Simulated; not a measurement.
The system is TlF.

```
Tl F
1.0
     0.00000    2.74750    3.04000
     2.59000    0.00000    3.04000
     2.59000    2.74750    0.00000
Tl F
1 1
Direct
  0.00000 0.00000 0.00000
  0.50000 0.50000 0.50000
```

| Item | Value |
| --- | --- |
| Program | unnamed code |
| Task | relaxation of cell and atoms |
| Functional | PBE |
| Potentials or basis | all-electron LAPW, relativistic spinors |
| Basis error allowed | 0.001 eV/atom |
| k mesh | 6 × 6 × 6 |
| Occupations | fermi-dirac, width 0.05 eV |
| Spin | spin-orbit coupling, no magnetisation |

At the start: volume 21.63 Å³/atom.

Q: Where does the relaxation end?

A: Over 6 steps the energy falls by 45.4 meV/atom and the volume is 22.87 Å³/atom (+5.7 %); space group Fm-3m (No. 225, to 0.05 Å).

Step by step:
```
step  energy change (eV)  largest force (eV/Å)  volume (Å³)
   1              0.0000                0.0000        43.27
   2             -0.0669                0.0000        46.66
   3             -0.0799                0.0000        46.41
   4             -0.0905                0.0000        45.70
   5             -0.0906                0.0000        45.74
   6             -0.0909                0.0000        45.74
```

Final structure:
```xyz
2
Lattice="0.0000 2.8387 2.8409 2.8360 0.0000 2.8409 2.8360 2.8387 0.0000" Properties=species:S:1:pos:R:3 pbc="T T T"
Tl    0.0000    0.0000    0.0000
F     2.8360    2.8387    2.8409
```

Caveat: the k mesh is thin for a metal, which can move the energy by tens of meV per atom.

The PBE cell relaxation with spin-orbit coupling behind this (2 atoms in its input) took 8.5 min of wall time on one thread of Arm Neoverse V2, with a peak memory of 0.56 GiB. Launch command: `dft run input.yaml --threads 1 --pin off --max-ram 3072MiB --backend cpu --events-out ev --progress --plain --runs-dir out`. The host was shared, so the time is rough. The program was a development build.
